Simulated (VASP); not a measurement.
## GaSb: single point with r2SCAN

Crystal: GaSb.

```
Ga Sb
1.0
     4.32052    0.00000    0.00000
    -2.16026    3.74168    0.00000
     0.00000    0.00000    7.13297
Ga Sb
2 2
Direct
  0.66667 0.33333 0.50068
  0.33333 0.66667 0.00068
  0.66667 0.33333 0.87422
  0.33333 0.66667 0.37422
```

Measurements of this composition are mostly on another form, of space group No. 216.

```json
{
  "Program": "VASP 6.6.1",
  "Task": "single point",
  "Functional": "r2SCAN",
  "Potentials or basis": "VASP PAW PBE potentials, release 64 (Ga_d, Sb)",
  "Cutoff": "520 eV",
  "k mesh": "5 × 5 × 3",
  "Occupations": "gaussian, width 0.01 eV",
  "Spin": "no spin polarisation"
}
```

```yaml
Pressure: 0.1 GPa
Largest_force: 0.005 eV/Å
Band_gap_on_the_k_mesh: 0.38 eV, direct
```

Forces in eV/Å, atoms in the order of the input:
```
Ga   0.000  0.000 -0.005
Ga   0.000  0.000 -0.005
Sb   0.000  0.000  0.005
Sb   0.000  0.000  0.005
```

Stress tensor (GPa, compression positive):
```
 0.21  0.00  0.00
 0.00  0.21  0.00
 0.00  0.00 -0.13
```

Levels at points of the mesh, in eV from the valence-band top:
| k point | band 14 | band 15 | band 16 | band 17 | band 18 | band 19 | band 20 | band 21 | band 22 | band 23 |
| --- | --- | --- | --- | --- | --- | --- | --- | --- | --- | --- |
| (0.00, 0.00, 0.00) | -1.33 | -1.33 | -0.22 | 0.00 | 0.00 | 0.38 | 0.41 | 2.71 | 2.71 | 3.08 |

Wall time 2.7 min on 1 thread of AMD EPYC 7R13 Processor (Zen 3), on a shared host, peak memory 0.22 GiB.

Caveat: the PAW data sets were made with another functional, which shifts forces and pressure a little; spin-orbit coupling is left out, which moves the levels of the heavy elements; an odd mesh through Γ misses points on the zone boundary, where band edges often lie. r2SCAN opens gaps a little over a GGA but as a rule still falls short of measured ones.
